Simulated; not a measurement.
# O-17 NMR of the central transition in SiO2

Cell: an entry of the Crystallography Open Database (COD; perhaps a calculated or model structure), ions relaxed with PBE at fixed cell.

Space group I2_12_12_1 (No. 24); a = 4.1154, b = 4.4201, c = 15.5724 Å.

```csv
site,Wyckoff,site symmetry,x,y,z
Si1,4c,..2,0.0000,0.2500,0.3108
Si3,4c,..2,0.5000,0.7500,0.0627
O5,8d,1,0.7397,0.5659,0.1282
O9,4a,2..,0.8224,0.0000,0.2500
O11,4b,.2.,0.7500,0.0563,0.5000
```

One atom of each set is listed; the run and its k-mesh use a cell of 12 atoms with edges of 8.35, 8.35, 8.35 Å.

Computed with an electronic-structure code: DFT, PBE, plane waves and PAW, scalar-relativistic, 420 eV cutoff, Γ-centred 7×7×7 k-points, Fermi–Dirac smearing 0.02 eV.

O-17 has I = 5/2 and Q = -25.58 mb (Pyykkö 2018); at 14.1 T its Larmor frequency is ν₀ = 81.4 MHz. Only the quadrupole interaction is simulated: positions count from each site's isotropic chemical shift, and J coupling is left out, as are shift anisotropy and dipolar coupling, which fast spinning averages.

Task: Simulate the second-order pattern (fast magic-angle spinning, Gaussian broadening 0.3 kHz) of site O11 (2 Si at 1.66 Å, angle 118°).

Result: The calculation gives C_Q = -5.73 MHz and η = 0.83, so ν_Q = 0.860 MHz and the centre of gravity lies at -36.6 ppm (-2.98 kHz).

(offset (kHz), height): (-7.142, 0), (-6.948, 1), (-6.755, 4), (-6.561, 8), (-6.367, 11), (-6.174, 16), (-5.980, 19), (-5.786, 20), (-5.593, 21), (-5.399, 22), (-5.205, 23), (-5.011, 24), (-4.818, 25), (-4.624, 26), (-4.430, 28), (-4.237, 30), (-4.043, 34), (-3.849, 47), (-3.656, 79), (-3.462, 100), (-3.268, 93), (-3.075, 90), (-2.881, 91), (-2.687, 76), (-2.494, 63), (-2.300, 55), (-2.106, 50), (-1.912, 46), (-1.719, 43), (-1.525, 40), (-1.331, 38), (-1.138, 36), (-0.944, 34), (-0.750, 33), (-0.557, 31), (-0.363, 30), (-0.169, 25), (0.024, 10), (0.218, 1), (0.412, 0)

At this cell the principal stresses reach 5 GPa in size with PBE, which can matter for small gradients.

Timing: the run behind this (12 atoms in its input) took 40 s on one thread of AMD EPYC 9R45 (Zen 5), with a peak memory of 0.68 GiB. Command: `dft run input.yaml --threads 1 --pin off --max-ram 3072MiB --backend cpu --events-out ev --progress --plain --runs-dir out`. The host was shared, and the program was a development build.
